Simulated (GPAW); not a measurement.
# TiSe2 (P-3m1) in GPAW: reference runs

Aim: a first look at TiSe2 with PBE, on the cell as given.

The COD entry that gives the cell may itself be a prediction, so a difference from it is no test against experiment.

Everything below comes from runs of GPAW 26.7.0. Logs are shortened: lines on timing, memory, paths and dates and some standing lists are left out, and cuts for length are marked. The log counts tension as positive stress, the text compression.

## (1) Starting point

The structure is trigonal, space group P-3m1 (No. 164). Conventional cell: a = 3.536 Å, b = 3.536 Å, c = 6.004 Å, α = 90.00°, β = 90.00°, γ = 120.00°. Around Se (site symmetry 3m) lie 3 Ti at 2.55 Å. Ti (site symmetry -3m) has 6 Se at 2.55 Å as nearest neighbours.

## (2) Single point, PBE

The input, run.py:

```python
from ase import Atoms
from ase.dft.bandgap import bandgap
from ase.io import write
from ase.units import Bohr, GPa
from gpaw import GPAW, PW
from gpaw.elf import elf_from_dft_calculation

atoms = Atoms(['Se', 'Se', 'Ti'],
              cell=[[3.536, 0.0, 0.0],
                    [-1.768, 3.0622658278, 0.0],
                    [0.0, 0.0, 6.004]],
              scaled_positions=[[0.6666666667, 0.3333333333, 0.7448],
                                [0.3333333333, 0.6666666667, 0.2552],
                                [0.0, 0.0, 0.0]],
              pbc=True)

calc = GPAW(mode=PW(600),
            xc='PBE',
            kpts={'size': (9, 9, 5), 'gamma': True},
            occupations={'name': 'fermi-dirac', 'width': 0.05},
            nbands=24,
            convergence={'density': 1e-05, 'energy': 1e-05},
            maxiter=150,
            txt='gpaw.txt')
atoms.calc = calc
energy = atoms.get_potential_energy()
forces = atoms.get_forces()
stress = atoms.get_stress()
calc.write('gs.gpw')
write('result.traj', atoms)
print(f'Energy: {energy:.6f} eV')
print('Forces (eV/A):')
print(forces.round(4))
print('Stress (GPa):', (stress / GPa).round(3))
print('Fermi level:', round(calc.get_fermi_level(), 4), 'eV')
print(f'Gap: {bandgap(calc)[0]:.4f} eV, direct: {bandgap(calc, direct=True)[0]:.4f} eV')

# fields on the real-space grid
write('density.cube', atoms, data=calc.get_pseudo_density() * Bohr**3)
write('potential.cube', atoms, data=calc.get_electrostatic_potential())
write('elf.cube', atoms, data=elf_from_dft_calculation(calc).data)
```

Potentials or basis: GPAW PAW data sets (gpaw-data 1.2.1), pw.

Launch:

```sh
> OMP_NUM_THREADS=1 python run.py
```

gpaw.txt:

```text
__  _  _
 | _ |_)|_||  |
 |__||  | ||/\| - 26.7.0

Input parameters:
  mode=PW(ecut=600.0),
  convergence={'density': 1e-05, 'energy': 1e-05},
  kpts=MonkhorstPack(size=(9, 9, 5), gamma=True),
  maxiter=150,
  nbands=24,
  occupations=Occupations(name='fermi-dirac', width=0.05),
  xc=XC(name='PBE')

Diagonalizing LCAO Hamiltonian
Converting LCAO to pw mode

            Se

         Se

       Ti

Atoms  # Å, Bohr magnetons
|   | symbol |         x |        y |        z |    initial magnetic moments |
|---|--------|-----------|----------|----------|-----------------------------|
| 0 |     Se |  1.768000 | 1.020755 | 4.471779 | ( 0.0000,  0.0000,  0.0000) |
| 1 |     Se | -0.000000 | 2.041511 | 1.532221 | ( 0.0000,  0.0000,  0.0000) |
| 2 |     Ti |  0.000000 | 0.000000 | 0.000000 | ( 0.0000,  0.0000,  0.0000) |

Unit cell  # Å
| periodic |         x |        y |        z |  lengths |     angles |
|----------|-----------|----------|----------|----------|------------|
|      yes |  3.536000 | 0.000000 | 0.000000 | 3.536000 |  90.000000 |
|      yes | -1.768000 | 3.062266 | 0.000000 | 3.536000 |  90.000000 |
|      yes |  0.000000 | 0.000000 | 6.004000 | 6.004000 | 120.000000 |

Number of symmetries: 12
Symmetry operations  # r_c * U_cc + t_c -> r_c
|    | kind |            matrix            |
|----|------|------------------------------|
|  0 |  σ   |  1, 1, 0,  0,-1, 0,  0, 0, 1 |
|  1 |  S6  |  1, 1, 0, -1, 0, 0,  0, 0,-1 |
|  2 |  E   |  1, 0, 0,  0, 1, 0,  0, 0, 1 |
|  3 |  C2  |  1, 0, 0, -1,-1, 0,  0, 0,-1 |
|  4 |  C2  |  0, 1, 0,  1, 0, 0,  0, 0,-1 |
|  5 |  C3  |  0, 1, 0, -1,-1, 0,  0, 0, 1 |
|  6 |  S6  |  0,-1, 0,  1, 1, 0,  0, 0,-1 |
|  7 |  σ   |  0,-1, 0, -1, 0, 0,  0, 0, 1 |
|  8 |  σ   | -1, 0, 0,  1, 1, 0,  0, 0, 1 |
|  9 |  i   | -1, 0, 0,  0,-1, 0,  0, 0,-1 |
| 10 |  C3  | -1,-1, 0,  1, 0, 0,  0, 0, 1 |
| 11 |  C2  | -1,-1, 0,  0, 1, 0,  0, 0,-1 |

BZ-sampling:
  Number of BZ points: 405
  Number of IBZ points: 50

  Monkhorst-Pack size: [9, 9, 5]
  Monkhorst-Pack shift: [0, 0, 0]

K-points  # in reciprocal-cell coordinates
|     |                                coordinates |     weight |
|-----|--------------------------------------------|------------|
|   0 | (  0.00000000,   0.00000000,   0.00000000) | 0.00246914 |
|   1 | (  0.00000000,   0.00000000,   0.20000000) | 0.00493827 |
|   2 | (  0.00000000,   0.00000000,   0.40000000) | 0.00493827 |
|   3 | (  0.11111111,   0.00000000,  -0.40000000) | 0.01481481 |
|   4 | (  0.11111111,   0.00000000,  -0.20000000) | 0.01481481 |
|   5 | (  0.11111111,   0.00000000,   0.00000000) | 0.01481481 |
|   6 | (  0.11111111,   0.00000000,   0.20000000) | 0.01481481 |
|   7 | (  0.11111111,   0.00000000,   0.40000000) | 0.01481481 |
|   8 | (  0.22222222,  -0.11111111,   0.00000000) | 0.01481481 |
|   9 | (  0.22222222,  -0.11111111,   0.20000000) | 0.02962963 |
| ... |                                            |            |
|  49 | (  0.44444444,   0.44444444,   0.40000000) | 0.02962963 |

Plane wave coefficients: 2193
Cutoff: 600.0 eV

Spin-components: 1 (collinear spins)
Bands:           24
Projectors:      16
Spin-degeneracy: 2
Datatype:        complex128

Parallelization:
  kpt:    1
  domain: 1
  band:   1

Density:
  Valence electrons: 24.0
  Components: 1
  Grid points: [20 20 35]
  Charge: 0.0  # |e|

Potential:
  Grid points: [20 20 35]

species:
  Se:
    name:    Selenium
    Z:       34.0
    valence: 6
    core:    28
    charge:  0.0  # [|e|]
    compensation charges:
      type: gauss
      rc: 0.27  # [Å]
      lmax: 2
    cutoffs:
      filter: 1.77  # [Å]
      core: 2.67  # [Å]
    projectors
    | kind |    occ | energy [eV] | rcut [Å] |
    |------|--------|-------------|----------|
    |   4s |  2.000 |     -17.277 |    0.847 |
    |   4p |  4.000 |      -6.512 |    1.005 |
    |    s |        |       9.935 |    0.847 |
    |    p |        |      20.699 |    1.005 |
    |    d |        |       0.000 |    0.847 |

    Using partial waves for Se as LCAO basis

  Ti:
    name:    Titanium
    Z:       22.0
    valence: 12
    core:    10
    charge:  0.0  # [|e|]
    compensation charges:
      type: gauss
      rc: 0.38  # [Å]
      lmax: 2
    cutoffs:
      filter: 2.23  # [Å]
      core: 1.02  # [Å]
    projectors
    | kind |    occ | energy [eV] | rcut [Å] |
    |------|--------|-------------|----------|
    |   3s |  2.000 |     -62.623 |    1.270 |
    |   4s |  2.000 |      -4.466 |    1.270 |
    |   3p |  6.000 |     -38.862 |    1.058 |
    |   4p |  0.000 |      -1.466 |    1.058 |
    |   3d |  2.000 |      -4.258 |    1.058 |
    |    d |        |      22.953 |    1.058 |

    Using partial waves for Ti as LCAO basis

Reference energy: -155431.078543  # eV

eigensolver:
  PPCG
  Converge bands: occupied
  niter=2

density mixing:
  MSR1-Mixer
  Pratt-step length: 0.05
  Maximum mixing coefficient: 0.75
  Old densities: 10
  SVD Regularization: 0.005
  Good broyden scale: 1.0
  Trust region scale: 1.0
  Backstep threshold: 4.0
  History deletion threshold: 6.0
  Fourier metric: weight=20.0, sigma=0.015

occupation numbers:
  Fermi-Dirac:
    width: 0.0500  # eV

poisson solver:
  ecut: 4800.0  # eV

xc functional:
  name: PBE with 2 nearest neighbor stencil

convergence criteria:
- Maximum integral of absolute [dens]ity change: 1e-05 electrons / valence electron
- Maximum [total energy] change in last 3 cyles: 1e-05 eV / valence electron
- Maximum integral of absolute [eigenst]ate change: 4e-08 eV^2 / valence electron
maximum number of iterations: 150

SCF iterations
|iter     | |      energy | eigst |  dens |
|---------|-|-------------|-------|-------|
|iter:   1| |  -17.372291 | -0.10 |       |
|iter:   2| |  -17.241884 | -2.46 | -1.14 |
|iter:   3| |  -17.000108 | -2.05 | -1.20 |
|iter:   4| |  -16.989994 | -2.73 | -1.50 |
|iter:   5| |  -16.998892 | -3.29 | -1.84 |
|iter:   6| |  -16.993977 | -4.02 | -2.12 |
|iter:   7| |  -16.993989 | -5.69 | -3.07 |
|iter:   8| |  -16.993993c| -6.25 | -3.50 |
|iter:   9| |  -16.993993c| -7.62c| -4.27 |
|iter:  10| |  -16.993993c| -8.12c| -4.96 |
|iter:  11| |  -16.993993c| -8.66c| -5.61c|

Converged in 11 steps
Energy contributions relative to reference atoms: (reference = -155431.078543)

Energy contributions:
  Kinetic:          24.872808
  Coulomb:         -25.901030
  Zero:              0.014978
  External:          0.000000
  Xc:              -15.977544
  Entropy:          -0.006410
  Spinorbit:         0.000000
  ----------------------------
  Free energy:     -16.997198
  Extrapolated:    -16.993993

dipole moment: (-5.639339, -9.767621, -19.150786)  # |e|*Ang

Fermi level: 6.347
Eigenvalues  # (at kpt = [0.000, 0.000, 0.000])
| band index |      eig [eV] | occ [0-2] |
|------------|---------------|-----------|
|          0 |       -51.254 |     2.000 |
|          1 |       -27.490 |     2.000 |
|          2 |       -27.482 |     2.000 |
|          3 |       -27.482 |     2.000 |
|          4 |        -7.609 |     2.000 |
|          5 |        -6.179 |     2.000 |
[... 9 lines left out ...]
|         15 |         9.664 |     0.000 |
|         16 |         9.664 |     0.000 |
|        ... |               |           |
|         23 |        18.672 |     0.000 |

No gap
No difference between direct/indirect transitions

Forces  # eV/Ang
|        x |       y |        z |
|----------|---------|----------|
|  0.00000 | 0.00000 | -0.10060 |  # Se   0
| -0.00000 | 0.00000 |  0.10060 |  # Se   1
| -0.00000 | 0.00000 |  0.00000 |  # Ti   2

Stress tensor  # eV/Ang^3
|         x |         y |         z |
|-----------|-----------|-----------|
| -0.006387 | -0.000000 |  0.000000 |
| -0.000000 | -0.006387 |  0.000000 |
|  0.000000 |  0.000000 | -0.013640 |

# Writing to gs.gpw (mode='')
```

Run time: 41 s. Hardware: 1 thread of Arm Neoverse V2, shared host; peak memory 0.2 GiB.

What came out:

```
Free energy            : -16.9972 eV
Pressure               : 1.4 GPa
Largest force          : 0.101 eV/Å
Band gap on the k mesh : none (metal or under the smearing width)
```

Forces in eV/Å, atoms in the order of the input:
```
Se   0.000  0.000 -0.101
Se   0.000  0.000  0.101
Ti   0.000  0.000  0.000
```

Caveat: this functional lacks dispersion, which binds the layers, so the pressure and a relaxed spacing across them are unreliable.
